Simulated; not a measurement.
**ScF$_{3}$: frozen-core PAW against all-electron methods**

```
CELL_PARAMETERS angstrom
4.01245 0.00000 0.00000
0.00000 4.01245 0.00000
0.00000 0.00000 4.01245
ATOMIC_POSITIONS crystal
Sc 0.00000 0.00000 0.00000
F 0.50000 0.00000 0.00000
F 0.00000 0.50000 0.00000
F 0.00000 0.00000 0.50000
```

Atom numbers follow the list: Sc1, F2, F3, F4.

The cell is a measured one (Crystallography Open Database entry 4127282); the temperature and pressure of the measurement aren't taken into account, and nothing was relaxed.

All numbers are computed: DFT, PBE, PAW with the program's default frozen-core files, scalar-relativistic; DFT, PBE, all-electron PAW with datasets made for the crystal, scalar-relativistic; DFT, PBE, all-electron LAPW, scalar-relativistic.

For PAW: a Γ-centred 8×8×8 k mesh, Fermi–Dirac smearing of 0.01 eV, cutoff 420 eV, no spin polarisation. The crystal-made all-electron datasets (AE datasets) take a cutoff of 400 eV at this cell. LAPW targets a basis error of 1 meV/atom. The runs share mesh, smearing and spin set-up. Plane-wave (PAW) pressures include the program's estimate of the Pulay term.

Stress and pressure are positive in compression.

Levels count from the top of the valence band.

```json
{"quantity": "pressure (GPa)", "PAW": "3.66", "AE datasets": "3.68", "LAPW": "3.68"}
{"quantity": "band gap (eV)", "PAW": "6.345", "AE datasets": "6.343", "LAPW": "6.343"}
{"quantity": "highest filled level at X (eV)", "PAW": "-0.533", "AE datasets": "-0.535", "LAPW": "-0.535"}
{"quantity": "lowest empty level at X (eV)", "PAW": "6.383", "AE datasets": "6.381", "LAPW": "6.381"}
{"quantity": "highest filled level at R (eV)", "PAW": "0.000", "AE datasets": "0.000", "LAPW": "0.000"}
{"quantity": "lowest empty level at R (eV)", "PAW": "7.914", "AE datasets": "7.914", "LAPW": "7.914"}
{"quantity": "highest filled level at Γ (eV)", "PAW": "-0.524", "AE datasets": "-0.525", "LAPW": "-0.525"}
{"quantity": "lowest empty level at Γ (eV)", "PAW": "6.345", "AE datasets": "6.343", "LAPW": "6.343"}
{"quantity": "field gradient Vzz at F2 (10²¹ V/m²)", "PAW": "?", "AE datasets": "?", "LAPW": "–"}
```

(1) Give the missing entry: row "field gradient Vzz at F2 (10²¹ V/m²)", column "AE datasets".

(2) Fill in "PAW" for the row "field gradient Vzz at F2 (10²¹ V/m²)".

Answers

(1) 5.83.

(2) 5.89.

Cost: 3 timed runs behind this (inputs of 4 atoms) took 17 to 34 s of wall time each, on one thread (processor not recorded). The program was a development build.
